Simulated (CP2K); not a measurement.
# HgF2 (Fm-3m) in CP2K: equation of state

Aim: energy against volume of HgF2 in PBE, for its equilibrium volume and stiffness.

Everything below comes from runs of CP2K 2026.2. Logs are shortened: lines on timing, memory, paths and dates and some standing lists are left out, and cuts for length are marked.

### 1 The crystal as given

Symmetry: Fm-3m, No. 225, cubic system. The conventional cell has a = 5.540 Å, b = 5.540 Å, c = 5.540 Å, α = 90.00°, β = 90.00°, γ = 90.00°. Hg (site symmetry m-3m) is surrounded by 8 F at 2.40 Å. F (site symmetry -43m) has 4 Hg at 2.40 Å as nearest neighbours.

### 2 Single point, PBE, 14.17 Å³/atom

hgf2_eos.inp reads:

```
&GLOBAL
  PROJECT hgf2_eos
  RUN_TYPE ENERGY_FORCE
  PRINT_LEVEL LOW
&END GLOBAL
&FORCE_EVAL
  METHOD QS
  STRESS_TENSOR ANALYTICAL
  &DFT
    BASIS_SET_FILE_NAME BASIS_MOLOPT_UZH
    POTENTIAL_FILE_NAME POTENTIAL_UZH
    &MGRID
      CUTOFF 750
      REL_CUTOFF 60
      NGRIDS 5
    &END MGRID
    &QS
      METHOD GPW
      EPS_DEFAULT 1.0E-10
    &END QS
    &KPOINTS
      SCHEME MONKHORST-PACK 8 8 8
      GAMMA_CENTERED T
      SYMMETRY T
      SYMMETRY_BACKEND SPGLIB
    &END KPOINTS
    &SCF
      SCF_GUESS ATOMIC
      EPS_SCF 1.0E-6
      MAX_SCF 100
      ADDED_MOS 12
      CHOLESKY OFF
      EPS_EIGVAL 1.0E-7
      &DIAGONALIZATION ON
        ALGORITHM STANDARD
      &END DIAGONALIZATION
      &MIXING ON
        METHOD BROYDEN_MIXING
        ALPHA 0.4
        BETA 1.5
        NBUFFER 8
      &END MIXING
      &SMEAR ON
        METHOD FERMI_DIRAC
        ELECTRONIC_TEMPERATURE 580.23
      &END SMEAR
    &END SCF
    &XC
      &XC_FUNCTIONAL
        &GGA_X_PBE
        &END GGA_X_PBE
        &GGA_C_PBE
        &END GGA_C_PBE
      &END XC_FUNCTIONAL
    &END XC
    &PRINT
      &KPOINTS ON
      &END KPOINTS
      &MULLIKEN ON
      &END MULLIKEN
      &MO ON
        ENERGIES T
        OCCUPATION_NUMBERS T
        &EACH
          QS_SCF 0
        &END EACH
        ADD_LAST NUMERIC
      &END MO
    &END PRINT
  &END DFT
  &SUBSYS
    &CELL
      A 3.9173715678 0.0000000000 0.0000000000
      B 1.9586857839 3.3925432938 0.0000000000
      C 1.9586857839 1.1308477646 3.1985204913
      PERIODIC XYZ
    &END CELL
    &COORD
      Hg  0.0000000000 0.0000000000 0.0000000000
      F   5.8760573517 3.3925432938 2.3988903685
      F   1.9586857839 1.1308477646 0.7996301228
    &END COORD
    &KIND Hg
      BASIS_SET TZVP-MOLOPT-PBE-GTH-q12
      POTENTIAL GTH-PBE-q12
    &END KIND
    &KIND F
      BASIS_SET TZVP-MOLOPT-PBE-GTH-q7
      POTENTIAL GTH-PBE-q7
    &END KIND
    &PRINT
      &ATOMIC_COORDINATES ON
      &END ATOMIC_COORDINATES
      &CELL ON
      &END CELL
    &END PRINT
  &END SUBSYS
  &PRINT
    &FORCES ON
    &END FORCES
    &STRESS_TENSOR ON
    &END STRESS_TENSOR
  &END PRINT
&END FORCE_EVAL
```

Potentials or basis: POTENTIAL_UZH Hg GTH-PBE-q12, F GTH-PBE-q7; TZVP-MOLOPT-PBE-GTH basis.

Command:

```sh
> OMP_NUM_THREADS=1 cp2k.psmp -i hgf2_eos.inp -o hgf2_eos.out
```

hgf2_eos.out:

```text

 CP2K| version string:                                       CP2K version 2026.2
 CP2K| Input file name                                              hgf2_eos.inp

 GLOBAL| Force Environment number                                              1
 GLOBAL| Basis set file name                                    BASIS_MOLOPT_UZH
 GLOBAL| Potential file name                                       POTENTIAL_UZH
 GLOBAL| MM Potential file name                                     MM_POTENTIAL
 GLOBAL| Coordinate file name                                      __STD_INPUT__
 GLOBAL| Method name                                                        CP2K
 GLOBAL| Project name                                                   hgf2_eos
 GLOBAL| Run type                                                   ENERGY_FORCE
 GLOBAL| FFT library                                                       FFTW3
[... 8 lines left out ...]
 GLOBAL| CPU model name                                                  UNKNOWN

 CELL| Volume [angstrom^3]:                                            42.507866
 CELL| Vector a [angstrom]:       3.917     0.000     0.000   |a| =     3.917372
 CELL| Vector b [angstrom]:       1.959     3.393     0.000   |b| =     3.917372
 CELL| Vector c [angstrom]:       1.959     1.131     3.199   |c| =     3.917372
 CELL| Angle (b,c), alpha [degree]:                                    60.000000
 CELL| Angle (a,c), beta  [degree]:                                    60.000000
 CELL| Angle (a,b), gamma [degree]:                                    60.000000
 CELL| Numerically orthorhombic:                                              NO
 CELL| Periodicity                                                           XYZ

 CELL_REF| Volume [angstrom^3]:                                        42.507866
 CELL_REF| Vector a [angstrom     3.917     0.000     0.000   |a| =     3.917372
 CELL_REF| Vector b [angstrom     1.959     3.393     0.000   |b| =     3.917372
 CELL_REF| Vector c [angstrom     1.959     1.131     3.199   |c| =     3.917372
 CELL_REF| Angle (b,c), alpha [degree]:                                60.000000
 CELL_REF| Angle (a,c), beta  [degree]:                                60.000000
 CELL_REF| Angle (a,b), gamma [degree]:                                60.000000
 CELL_REF| Numerically orthorhombic:                                          NO
 CELL_REF| Periodicity                                                       XYZ
[... 10 lines left out ...]

  Total number of            - Atomic kinds:                                   2
                             - Atoms:                                          3
                             - Shell sets:                                     3
                             - Shells:                                        24
                             - Primitive Cartesian functions:                 16
                             - Cartesian basis functions:                     76
                             - Spherical basis functions:                     68

  Maximum angular momentum of- Orbital basis functions:                        3
                             - Local part of the GTH pseudopotential:          2
                             - Non-local part of the GTH pseudopotential:      4

 MODULE QUICKSTEP: ATOMIC COORDINATES IN ANGSTROM

   Atom Kind Element         X             Y             Z       Z(eff)     Mass
      1    1 Hg   80      0.000000      0.000000      0.000000  12.0000 200.5900
      2    2 F     9      5.876057      3.392543      2.398890   7.0000  18.9984
      3    2 F     9      1.958686      1.130848      0.799630   7.0000  18.9984

 SCF PARAMETERS         Density guess:                                    ATOMIC
[... 9 lines left out ...]
                        --------------------------------------------------------
                        level_shift [a.u.]:                             0.000000
                        added MOs                                        12    0
                        --------------------------------------------------------
                        Mixing method:                            BROYDEN_MIXING
                                                charge density mixing in g-space
                        --------------------------------------------------------
                        Smear method:                                FERMI_DIRAC
                        Electronic temperature [K]:                        580.2
                        Electronic temperature [a.u.]:                  1.84E-03
                        Accuracy threshold:                             1.00E-10
                        --------------------------------------------------------
                        No outer SCF

 *******************************************************************************
                                    Kpoints
 *******************************************************************************
 BRILLOUIN| K-point scheme                                        Monkhorst-Pack
 BRILLOUIN| K-Point grid                                             8    8    8
 BRILLOUIN| Gamma-centered k-point mesh                                     ON
 BRILLOUIN| K-point symmetry accuracy                               0.100000E-05
 BRILLOUIN| K-Point point group symmetrization                                ON
 BRILLOUIN| Symmetry backend                                             SPGLIB
 BRILLOUIN| Symmetry reduction method                                    SPGLIB
 BRILLOUIN| Wavefunction type                                            COMPLEX
 BRILLOUIN| List of Kpoints [2 Pi/Bohr]                                       29
 BRILLOUIN| Number           Weight            X              Y              Z
 BRILLOUIN|     1           0.01562       -0.37500       -0.37500       -0.37500
 BRILLOUIN|     2           0.04688       -0.37500       -0.37500       -0.25000
 BRILLOUIN|     3           0.04688       -0.37500       -0.37500       -0.12500
 BRILLOUIN|     4           0.01172       -0.37500       -0.37500        0.00000
 BRILLOUIN|     5           0.04688       -0.37500       -0.37500        0.12500
 BRILLOUIN|     6           0.02344       -0.37500       -0.37500        0.25000
[... 21 lines left out ...]
 BRILLOUIN|    28           0.00781        0.00000        0.00000        0.50000
 BRILLOUIN|    29           0.00586        0.00000        0.50000        0.50000
 *******************************************************************************

 Extrapolation method: initial_guess

 Number of electrons:                                                         26
 Number of occupied orbitals:                                                 13
 Number of molecular orbitals:                                                25

 Number of orbital functions:                                                 68
 Number of independent orbital functions:                                     68

 SCF WAVEFUNCTION OPTIMIZATION

  Step     Update method      Time    Convergence         Total energy    Change
  ------------------------------------------------------------------------------
     1 NoMix/Diag. 0.40E+00    2.9     1.94954348       -89.6136243703 -8.96E+01
     2 Broy./Diag. 0.40E+00    2.8     0.09814404       -86.7420162798  2.87E+00
     3 Broy./Diag. 0.40E+00    2.8     0.08531692       -89.0386863390 -2.30E+00
     4 Broy./Diag. 0.40E+00    2.8     0.02627846       -89.5958814938 -5.57E-01
     5 Broy./Diag. 0.40E+00    2.8     0.01868009       -89.4509078613  1.45E-01
     6 Broy./Diag. 0.40E+00    2.8     0.00672598       -89.6177406910 -1.67E-01
     7 Broy./Diag. 0.40E+00    2.8     0.00176510       -89.5665934565  5.11E-02
     8 Broy./Diag. 0.40E+00    2.8     0.00054248       -89.5821611862 -1.56E-02
     9 Broy./Diag. 0.40E+00    2.8     0.00013056       -89.5792523053  2.91E-03
    10 Broy./Diag. 0.40E+00    2.8     0.00006063       -89.5803519470 -1.10E-03
    11 Broy./Diag. 0.40E+00    2.9     0.00002748       -89.5804719296 -1.20E-04
    12 Broy./Diag. 0.40E+00    2.9     0.00000913       -89.5807001657 -2.28E-04
    13 Broy./Diag. 0.40E+00    2.9     0.00000271       -89.5807232088 -2.30E-05
    14 Broy./Diag. 0.40E+00    2.9     0.00000068       -89.5807352452 -1.20E-05

  *** SCF run converged in    14 steps ***

  Electronic density on regular grids:        -25.9999999960        0.0000000040
  Core density on regular grids:               25.9999999982       -0.0000000018
  Total charge density on r-space grids:        0.0000000022
  Total charge density g-space grids:           0.0000000022

  Overlap energy of the core charge distribution:               0.00000000001471
  Self energy of the core charge distribution:               -199.96984997199206
  Core Hamiltonian energy:                                     58.57514345241092
  Hartree energy:                                              67.13643863798175
  Exchange-correlation energy:                                -15.32246722491008
  Electronic entropic energy:                                  -0.00000013867469
  Fermi energy:                                                 0.11468319731560

  Total energy:                                               -89.58073524516558
  Total energy (extrapolated to T->0):                        -89.58073517582824

 MO| EIGENVALUES AND OCCUPATION NUMBERS FOR K POINT 1
 MO|
 MO|  Index      Eigenvalue [a.u.]        Eigenvalue [eV]             Occupation
 MO|      1              -0.669779             -18.225602               2.000000
 MO|      2              -0.657458             -17.890349               2.000000
 MO|      3              -0.080415              -2.188198               2.000000
 MO|      4              -0.080415              -2.188198               2.000000
 MO|      5              -0.041440              -1.127639               2.000000
 MO|      6              -0.029742              -0.809319               2.000000
[... 17 lines left out ...]
 MO|     24               1.189124              32.357715               0.000000
 MO|     25               1.193224              32.469265               0.000000
 MO| Sum:                                                              25.999990
[... 381 lines left out ...]
 MO|      5              -0.058448              -1.590454               2.000000
 MO|      6              -0.033725              -0.917717               2.000000
[... 17 lines left out ...]
 MO|     24               1.126671              30.658275               0.000000
 MO|     25               1.215113              33.064916               0.000000
 MO| Sum:                                                              25.999999
 MO| E(Fermi):            0.114683 a.u.          3.120689 eV

 [... the levels of further k-points ...]

 !-----------------------------------------------------------------------------!
                     Mulliken Population Analysis

 #  Atom  Element  Kind  Atomic population                           Net charge
       1     Hg       1         10.782574                              1.217426
       2     F        2          7.608713                             -0.608713
       3     F        2          7.608713                             -0.608713
 # Total charge                             26.000000                 -0.000000

 !-----------------------------------------------------------------------------!

 ENERGY| Total FORCE_EVAL ( QS ) energy [hartree]            -89.580738117541898

 FORCES| Atomic forces [hartree/bohr]
 FORCES|   Atom     x               y               z               |f|
 FORCES|      1  1.20269321E-11  5.98545486E-11  7.60545770E-11   9.75269848E-11
 FORCES|      2 -3.00365814E-08 -1.64237391E-08 -1.51288392E-08   3.74274926E-08
 FORCES|      3  3.00247086E-08  1.63639136E-08  1.50528506E-08   3.73610640E-08
 FORCES| Sum     1.54130717E-13  2.90508363E-14  6.59756568E-14
 FORCES| Total atomic force                                       1.70155859E-13

 STRESS| Analytical stress tensor [bar]
 STRESS|                        x                   y                   z
 STRESS|      x        6.78163937474E+04   7.42333643164E+00   5.25421492619E+00
 STRESS|      y        7.42333643164E+00   6.78080882286E+04   3.01730858204E+00
 STRESS|      z        5.25421492619E+00   3.01730858204E+00   6.78056383210E+04
 STRESS| 1/3 Trace                                             6.78100400990E+04
 STRESS| Determinant                                           3.11804222310E+14

 STRESS| Eigenvectors and eigenvalues of the analytical stress tensor [bar]
 STRESS|                        1                   2                   3
 STRESS| Eigenvalues   6.78034974818E+04   6.78037463871E+04   6.78228764281E+04
 STRESS|      x          -0.387397689057     -0.432255387021      0.814296205876
 STRESS|      y           0.020647181730      0.878978713836      0.476413805960
 STRESS|      z           0.921681465800     -0.201374529208      0.331589466941
```

Wall time 47 s (1 thread of Arm Neoverse V2, shared host); peak memory 0.46 GiB.

Results:

```yaml
Free_energy: -2437.6159 eV
Pressure: 6.8 GPa
Band_gap_on_the_k_mesh: 0.88 eV, direct
Mulliken_charges: Hg +1.22; F -0.61 e
```

Caveat: Mulliken charges move with the basis; spin-orbit coupling is left out, which moves the levels of the heavy elements; the basis of atomic orbitals isn't converged, which shifts pressures, moduli and gaps.

### 3 Single point, PBE, 13.89 Å³/atom (volume scaled by 0.98)

Edit hgf2_eos.inp of step 2 so:

```diff
@@ -11,2 +11,3 @@
     POTENTIAL_FILE_NAME POTENTIAL_UZH
+    WFN_RESTART_FILE_NAME previous-RESTART.kp
     &MGRID
@@ -27,3 +28,3 @@
     &SCF
-      SCF_GUESS ATOMIC
+      SCF_GUESS RESTART
       EPS_SCF 1.0E-6
@@ -72,5 +73,5 @@
     &CELL
-      A 3.9173715678 0.0000000000 0.0000000000
-      B 1.9586857839 3.3925432938 0.0000000000
-      C 1.9586857839 1.1308477646 3.1985204913
+      A 3.8910796913 0.0000000000 0.0000000000
+      B 1.9455398456 3.3697738608 0.0000000000
+      C 1.9455398456 1.1232579536 3.1770532640
       PERIODIC XYZ
@@ -79,4 +80,4 @@
       Hg  0.0000000000 0.0000000000 0.0000000000
-      F   5.8760573517 3.3925432938 2.3988903685
-      F   1.9586857839 1.1308477646 0.7996301228
+      F   5.8366195369 3.3697738608 2.3827899480
+      F   1.9455398456 1.1232579536 0.7942633160
     &END COORD
```

Potentials or basis: POTENTIAL_UZH Hg GTH-PBE-q12, F GTH-PBE-q7; TZVP-MOLOPT-PBE-GTH basis.

Command:

```sh
> OMP_NUM_THREADS=1 cp2k.psmp -i hgf2_eos.inp -o hgf2_eos.out
```

Run time: 37 s. Hardware: 1 thread of Arm Neoverse V2, shared host; peak memory 0.46 GiB.

It converged, with:

| Property | Result |
| --- | --- |
| Free energy | -2437.5734 eV |
| Pressure | 9.3 GPa |
| Band gap on the k mesh | 0.88 eV, direct |
| Mulliken charges | Hg +1.22; F -0.61 e |

Caveat: Mulliken charges move with the basis; spin-orbit coupling is left out, which moves the levels of the heavy elements; the basis of atomic orbitals isn't converged, which shifts pressures, moduli and gaps.

### 4 Single point, PBE, 14.45 Å³/atom (volume scaled by 1.02)

Edit hgf2_eos.inp of step 3 so:

```diff
@@ -73,5 +73,5 @@
     &CELL
-      A 3.8910796913 0.0000000000 0.0000000000
-      B 1.9455398456 3.3697738608 0.0000000000
-      C 1.9455398456 1.1232579536 3.1770532640
+      A 3.9433151819 0.0000000000 0.0000000000
+      B 1.9716575910 3.4150111227 0.0000000000
+      C 1.9716575910 1.1383370409 3.2197033635
       PERIODIC XYZ
@@ -80,4 +80,4 @@
       Hg  0.0000000000 0.0000000000 0.0000000000
-      F   5.8366195369 3.3697738608 2.3827899480
-      F   1.9455398456 1.1232579536 0.7942633160
+      F   5.9149727729 3.4150111227 2.4147775226
+      F   1.9716575910 1.1383370409 0.8049258409
     &END COORD
```

Command:

```sh
> OMP_NUM_THREADS=1 cp2k.psmp -i hgf2_eos.inp -o hgf2_eos.out
```

Wall time 34 s (1 thread of Arm Neoverse V2, shared host); peak memory 0.45 GiB.

It converged, with:

| Item | Value |
| --- | --- |
| Free energy | -2437.6458 eV |
| Pressure | 4.5 GPa |
| Band gap on the k mesh | 0.88 eV, direct |
| Mulliken charges | Hg +1.22; F -0.61 e |

Caveat: Mulliken charges move with the basis; spin-orbit coupling is left out, which moves the levels of the heavy elements; the basis of atomic orbitals isn't converged, which shifts pressures, moduli and gaps.

### 5 Single point, PBE, 13.60 Å³/atom (volume scaled by 0.96)

Edit hgf2_eos.inp of step 4 so:

```diff
@@ -73,5 +73,5 @@
     &CELL
-      A 3.9433151819 0.0000000000 0.0000000000
-      B 1.9716575910 3.4150111227 0.0000000000
-      C 1.9716575910 1.1383370409 3.2197033635
+      A 3.8644276241 0.0000000000 0.0000000000
+      B 1.9322138120 3.3466924935 0.0000000000
+      C 1.9322138120 1.1155641645 3.1552919423
       PERIODIC XYZ
@@ -80,4 +80,4 @@
       Hg  0.0000000000 0.0000000000 0.0000000000
-      F   5.9149727729 3.4150111227 2.4147775226
-      F   1.9716575910 1.1383370409 0.8049258409
+      F   5.7966414361 3.3466924935 2.3664689567
+      F   1.9322138120 1.1155641645 0.7888229856
     &END COORD
```

Command:

```sh
> OMP_NUM_THREADS=1 cp2k.psmp -i hgf2_eos.inp -o hgf2_eos.out
```

It took 40 s on 1 thread of Arm Neoverse V2, shared host; peak memory 0.39 GiB.

Results (log left out):

```yaml
Free_energy: -2437.5188 eV
Pressure: 12.1 GPa
Band_gap_on_the_k_mesh: 0.88 eV, direct
Mulliken_charges: Hg +1.22; F -0.61 e
```

Caveat: Mulliken charges move with the basis; spin-orbit coupling is left out, which moves the levels of the heavy elements; the basis of atomic orbitals isn't converged, which shifts pressures, moduli and gaps.

### 6 Single point, PBE, 14.74 Å³/atom (volume scaled by 1.04)

Edit hgf2_eos.inp of step 5 so:

```diff
@@ -73,5 +73,5 @@
     &CELL
-      A 3.8644276241 0.0000000000 0.0000000000
-      B 1.9322138120 3.3466924935 0.0000000000
-      C 1.9322138120 1.1155641645 3.1552919423
+      A 3.9689218422 0.0000000000 0.0000000000
+      B 1.9844609211 3.4371871410 0.0000000000
+      C 1.9844609211 1.1457290470 3.2406111141
       PERIODIC XYZ
@@ -80,4 +80,4 @@
       Hg  0.0000000000 0.0000000000 0.0000000000
-      F   5.7966414361 3.3466924935 2.3664689567
-      F   1.9322138120 1.1155641645 0.7888229856
+      F   5.9533827633 3.4371871410 2.4304583356
+      F   1.9844609211 1.1457290470 0.8101527785
     &END COORD
```

Potentials or basis: POTENTIAL_UZH Hg GTH-PBE-q12, F GTH-PBE-q7; TZVP-MOLOPT-PBE-GTH basis.

Command:

```sh
> OMP_NUM_THREADS=1 cp2k.psmp -i hgf2_eos.inp -o hgf2_eos.out
```

Wall time 34 s (1 thread of Arm Neoverse V2, shared host); peak memory 0.45 GiB.

Results (log left out):

```yaml
Free_energy: -2437.6645 eV
Pressure: 2.6 GPa
Band_gap_on_the_k_mesh: 0.88 eV, direct
Mulliken_charges: Hg +1.21; F -0.61 e
```

Caveat: Mulliken charges move with the basis; spin-orbit coupling is left out, which moves the levels of the heavy elements; the basis of atomic orbitals isn't converged, which shifts pressures, moduli and gaps.

(Continued in part 2 of 2.)
